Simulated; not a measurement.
A relaxation computed with an electronic-structure code, from input to last step.

```yaml
crystal:
  lattice:
    - [5.6432814777, 0.0, 4.0782742132]
    - [0.0, -5.6432814777, -4.0782742132]
    - [0.0, 5.6432814777, -4.0782742132]
  atoms:
    - { symbol: Ti, position: [0.25, 0.5, 0.25] }
    - { symbol: Ti, position: [0.25, 0.25, 0.5] }
    - { symbol: Ti, position: [0.25, 0.75, 0.0] }
    - { symbol: Ti, position: [0.25, 0.0, 0.75] }
    - { symbol: Ti, position: [0.75, 0.25, 0.0] }
    - { symbol: Ti, position: [0.75, 0.5, 0.75] }
    - { symbol: Ti, position: [0.75, 0.0, 0.25] }
    - { symbol: Ti, position: [0.75, 0.75, 0.5] }
    - { symbol: Al, position: [0.5, 0.75, 0.75] }
    - { symbol: Al, position: [0.5, 0.5, 0.0] }
    - { symbol: Al, position: [0.5, 0.0, 0.5] }
    - { symbol: Al, position: [0.5, 0.25, 0.25] }
    - { symbol: Al, position: [0.0, 0.5, 0.5] }
    - { symbol: Al, position: [0.0, 0.75, 0.25] }
    - { symbol: Al, position: [0.0, 0.25, 0.75] }
    - { symbol: Al, position: [0.0, 0.0, 0.0] }
    - { symbol: B, position: [-0.0103777968, 0.7404607068, 0.7570282321] }
basis:
  ecutwfc: 420
  xc_grid: 2
kpoints:
  mp_grid: { grid: [4, 4, 4], shift: [0.5, 0.5, 0.5] }
hamiltonian:
  xc: pbe
scf:
  occupations: { method: gaussian, width: 0.1 }
output:
  forces: true
  stress: false
  eigenvalues: true
  write_density: true
  write_potential: true
  elf: true
  volumetric_format: npy
relax:
  adjacent_minimum: "off"
  f_tol: 0.02
  max_steps: 60
```

```bash
dft run input.yaml --threads 4 --pin off --max-ram 8192MiB --backend cpu --events-out ev --progress --plain --runs-dir out
```

All numbers below come from DFT PBE, scalar-relativistic, plane waves, PAW.

The cell holds a point defect: B interstitial, neutral.

Of 5 frames 4 are shown, positions in Å and forces in eV/Å; the SCF threshold varies from step to step.

```xyz
17
Lattice="5.6433 0.0000 4.0783 0.0000 -5.6433 -4.0783 0.0000 5.6433 -4.0783" Properties=species:S:1:pos:R:3:forces:R:3 pbc="T T T" step=1 free_energy_over_end_meV_per_atom=42.07
Ti    1.4108   -1.4108   -2.0391   -0.0994    0.1209   -0.0092
Ti    1.4108    1.4108   -2.0391   -0.1969   -0.1257   -0.0118
Ti    1.4108   -4.2325   -2.0391    1.9237    1.8174    0.0183
Ti    1.4108    4.2325   -2.0391    0.8824   -0.8774   -0.0062
Ti    4.2325   -1.4108    2.0391    0.1049    0.1844   -0.0108
Ti    4.2325    1.4108   -2.0391   -2.8514    2.7964    0.0422
Ti    4.2325    1.4108    2.0391    0.1910   -0.1776   -0.0139
Ti    4.2325   -1.4108   -2.0391   -1.4140   -1.4629    0.0077
Al    2.8216    0.0000   -4.0783   -0.0307    0.0082   -0.0406
Al    2.8216   -2.8216    0.0000   -0.0071    0.0119    0.0029
Al    2.8216    2.8216    0.0000   -0.0084    0.0127    0.0107
Al    2.8216    0.0000    0.0000   -0.0138    0.0081    0.0246
Al    0.0000    0.0000   -4.0783    0.0202   -0.0323    0.8988
Al    0.0000   -2.8216   -4.0783   -0.0051    0.0436   -0.0590
Al    0.0000    2.8216   -4.0783   -0.0050    0.0273    0.0435
Al    0.0000    0.0000    0.0000    0.0367   -0.0587   -1.4414
B    -0.0586    0.0935   -6.1495    1.4729   -2.2964    0.5443
17
Lattice="5.6433 0.0000 4.0783 0.0000 -5.6433 -4.0783 0.0000 5.6433 -4.0783" Properties=species:S:1:pos:R:3:forces:R:3 pbc="T T T" step=2 free_energy_over_end_meV_per_atom=5.84
Ti    1.3876   -1.3841   -2.0416    0.1069   -0.1393    0.0054
Ti    1.3718    1.3843   -2.0421    0.2596    0.1441    0.0032
Ti    1.4750   -4.1698   -2.0379    0.3950    0.4370   -0.0098
Ti    1.4689    4.1755   -2.0391   -0.0522    0.0585   -0.0101
Ti    4.2558   -1.3739    2.0364   -0.1148   -0.2394    0.0036
Ti    4.1710    1.4711   -2.0376   -0.9601    0.9651   -0.0019
Ti    4.2706    1.3753    2.0358   -0.2449    0.2219    0.0043
Ti    4.1691   -1.4732   -2.0383   -0.2097   -0.1684   -0.0114
Al    2.8172    0.0046   -4.0863    0.0246   -0.0092    0.0527
Al    2.8194   -2.8178    0.0006    0.0043   -0.0064    0.0050
Al    2.8187    2.8259    0.0000    0.0031   -0.0058   -0.0139
Al    2.8188    0.0046    0.0031    0.0059   -0.0088   -0.0311
Al    0.0036   -0.0058   -4.0336   -0.0160    0.0253   -0.1138
Al   -0.0029   -2.8151   -4.0894    0.0058   -0.0330    0.0757
Al   -0.0029    2.8268   -4.0720    0.0054   -0.0153   -0.0551
Al    0.0043   -0.0068   -0.0407   -0.0147    0.0228   -0.2376
B    -0.0449    0.0717   -6.1364    0.8019   -1.2491    0.3347
17
Lattice="5.6433 0.0000 4.0783 0.0000 -5.6433 -4.0783 0.0000 5.6433 -4.0783" Properties=species:S:1:pos:R:3:forces:R:3 pbc="T T T" step=3 free_energy_over_end_meV_per_atom=0.80
Ti    1.3962   -1.3945   -2.0423   -0.0445    0.0562    0.0020
Ti    1.3940    1.4018   -2.0435   -0.0889   -0.0419    0.0063
Ti    1.4964   -4.1479   -2.0381   -0.0920   -0.0479   -0.0047
Ti    1.4785    4.1651   -2.0390   -0.1415    0.1499   -0.0062
Ti    4.2420   -1.3937    2.0352    0.0362    0.0847    0.0057
Ti    4.1427    1.4999   -2.0374   -0.0911    0.1027   -0.0063
Ti    4.2472    1.3980    2.0344    0.0766   -0.0663    0.0049
Ti    4.1525   -1.4905   -2.0385    0.0984    0.1380   -0.0046
Al    2.8222    0.0043   -4.0782    0.0013    0.0045   -0.0063
Al    2.8175   -2.8144    0.0006    0.0041   -0.0066   -0.0031
Al    2.8164    2.8295   -0.0022    0.0043   -0.0068    0.0062
Al    2.8195    0.0044   -0.0025    0.0022    0.0042    0.0015
Al    0.0036   -0.0058   -4.0267   -0.0280    0.0449   -0.0997
Al   -0.0027   -2.8217   -4.0773   -0.0029   -0.0024   -0.0079
Al   -0.0027    2.8243   -4.0817   -0.0026   -0.0035    0.0033
Al    0.0039   -0.0063   -0.0552   -0.0302    0.0484   -0.0078
B    -0.0260    0.0411   -6.1265    0.2986   -0.4579    0.1167
17
Lattice="5.6433 0.0000 4.0783 0.0000 -5.6433 -4.0783 0.0000 5.6433 -4.0783" Properties=species:S:1:pos:R:3:forces:R:3 pbc="T T T" step=5 free_energy_over_end_meV_per_atom=0.00
Ti    1.3891   -1.3865   -2.0417   -0.0038    0.0003    0.0044
Ti    1.3876    1.3981   -2.0422    0.0063   -0.0028    0.0014
Ti    1.4858   -4.1499   -2.0396    0.0003    0.0035   -0.0044
Ti    1.4842    4.1608   -2.0407    0.0067   -0.0056    0.0009
Ti    4.2470   -1.3855    2.0363    0.0048   -0.0066    0.0010
Ti    4.1504    1.4947   -2.0393    0.0027   -0.0022   -0.0014
Ti    4.2484    1.3972    2.0353   -0.0033    0.0023    0.0059
Ti    4.1523   -1.4835   -2.0399   -0.0057   -0.0018   -0.0040
Al    2.8189    0.0054   -4.0795    0.0011    0.0002   -0.0014
Al    2.8187   -2.8166   -0.0016   -0.0018    0.0028    0.0005
Al    2.8179    2.8272   -0.0009   -0.0014    0.0025   -0.0063
Al    2.8174    0.0054   -0.0024    0.0012    0.0004    0.0013
Al   -0.0028    0.0045   -4.0324   -0.0029    0.0043    0.0049
Al   -0.0034   -2.8168   -4.0790    0.0000   -0.0017   -0.0030
Al   -0.0034    2.8279   -4.0812   -0.0002   -0.0019    0.0028
Al   -0.0030    0.0049   -0.0508   -0.0032    0.0049    0.0014
B    -0.0040    0.0063   -6.1196   -0.0006    0.0017   -0.0041
```

Time: 68 s on 4 threads of Intel(R) Xeon(R) Platinum 8488C (Sapphire Rapids) (shared host), peak memory 1.1 GiB.